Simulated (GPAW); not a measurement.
A run of GPAW 26.7.0 is set up as follows.

Contents of run.py:

```python
from ase import Atoms
from ase.dft.bandgap import bandgap
from ase.io import write
from ase.units import GPa
from gpaw import GPAW, PW

atoms = Atoms(['Te', 'Te', 'Co', 'Co'],
              cell=[[3.886, 0.0, 0.0],
                    [-1.943, 3.3653747191, 0.0],
                    [0.0, 0.0, 5.36]],
              scaled_positions=[[0.6666666667, 0.3333333333, 0.75],
                                [0.3333333333, 0.6666666667, 0.25],
                                [0.0, 0.0, 0.5],
                                [0.0, 0.0, 0.0]],
              pbc=True)
atoms.set_initial_magnetic_moments([0.0, 0.0, 2.0, 2.0])

calc = GPAW(mode=PW(600),
            xc='PBE',
            kpts={'size': (8, 8, 5), 'gamma': True},
            occupations={'name': 'methfessel-paxton', 'order': 0, 'width': 0.1},
            nbands=30,
            convergence={'density': 1e-05, 'energy': 1e-05},
            maxiter=150,
            txt='gpaw.txt')
atoms.calc = calc
energy = atoms.get_potential_energy()
forces = atoms.get_forces()
stress = atoms.get_stress()
calc.write('gs.gpw')
write('result.traj', atoms)
print(f'Energy: {energy:.6f} eV')
print('Forces (eV/A):')
print(forces.round(4))
print('Stress (GPa):', (stress / GPa).round(3))
print('Moments:', calc.get_magnetic_moments().round(3))
print('Fermi level:', round(calc.get_fermi_level(), 4), 'eV')
print(f'Gap: {bandgap(calc)[0]:.4f} eV, direct: {bandgap(calc, direct=True)[0]:.4f} eV')
```

Potentials or basis: GPAW PAW data sets (gpaw-data 1.2.1), pw.

Run with:

```console
$ OMP_NUM_THREADS=1 python run.py
```

Question: Estimate the site moments.

Answer: Te +0.00; Co +0.07 μB.

Question: Estimate the pressure.

Answer: -0.8 GPa.

Question: What does it give for the band gap on the k mesh?

Answer: None (metal or under the smearing width).

Stress tensor (GPa, compression positive):
```
-0.06  0.00  0.00
 0.00 -0.06  0.00
 0.00  0.00 -2.26
```

The run has no spin-orbit coupling, so splittings on Te are missing.

Time and hardware: the PBE single point behind this (4 atoms in its input) took 4.8 min (wall time) on one thread of Arm Neoverse V1. The host was shared, so the time is rough.
